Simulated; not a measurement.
Crystal: ThP.

```xyz
2
Lattice="0.0000 2.9120 2.9120 2.9120 0.0000 2.9120 2.9120 2.9120 0.0000" Properties=species:S:1:pos:R:3 pbc="T T T"
Th    2.9120    2.9120    2.9120
P     0.0000    0.0000    0.0000
```

Base run:

```yaml
Program: an electronic-structure code
Functional: LDA
Potentials_or_basis: all-electron LAPW, scalar-relativistic
Cutoff: 164 eV (chosen from the basis error)
Basis_error_allowed: 0.001 eV/atom
k_mesh: 8 × 8 × 8
Occupations: gaussian, width 0.02 eV
Spin: no spin polarisation
```

Its results: band gap on the k mesh none (metal or under the smearing width); pressure -2.9 GPa.

**Question.** The run is repeated on the same cell with these changes: functional from LDA to PBE. What comes out?

**Answer.** Band gap on the k mesh none (metal or under the smearing width); pressure 2.1 GPa.

PBE binds less tightly than LDA, so the same cell stands under more pressure.

Caveats: spin-orbit coupling is left out, which moves the levels of the heavy elements.

Wall-clock times with 2 atoms in the input: LDA single point, 7.6 s; PBE single point, 11 s. They ran on 2 threads of Intel Xeon Platinum 8259CL (Skylake/Cascade Lake). Each time covers all that its run computed. The hosts were shared, and the program was a development build.
